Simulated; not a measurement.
## Nb: the effect of functional

Crystal: Nb.

```
CELL_PARAMETERS angstrom
0.00000 2.15648 2.15648
2.15648 0.00000 2.15648
2.15648 2.15648 0.00000
ATOMIC_POSITIONS crystal
Nb 0.00000 0.00000 0.00000
```

This isn't the form of Nb at room conditions, which is bcc.

The cell isn't the ideal one: volume scaled by 1.06.

Alike in all runs:

| Property | Result |
| --- | --- |
| Program | unnamed code |
| Task | single point |
| Potentials or basis | all-electron LAPW, scalar-relativistic |
| Cutoff | 192 eV (chosen from the basis error) |
| Basis error allowed | 0.001 eV/atom |
| k mesh | 11 × 11 × 11 |
| Occupations | fermi-dirac, width 0.05 eV |
| Spin | no spin polarisation |

Problem. One run gave: pressure -15.0 GPa. Which functional did it use?
A. r2SCAN
B. LDA
C. PBEsol

Solution. C.

```tsv
functional	pressure (GPa)
LDA	-18.3
PBEsol	-15.0
r2SCAN	-10.5
```

Runs at the PBE level aren't shown here.

Wall times: PBEsol single point, 3.9 s; LDA single point, 3.9 s; r2SCAN single point, 5.3 s. They ran on one thread of Arm Neoverse V1. This isn't a like-for-like benchmark. The hosts were shared, so the times are rough. The program was a development build.
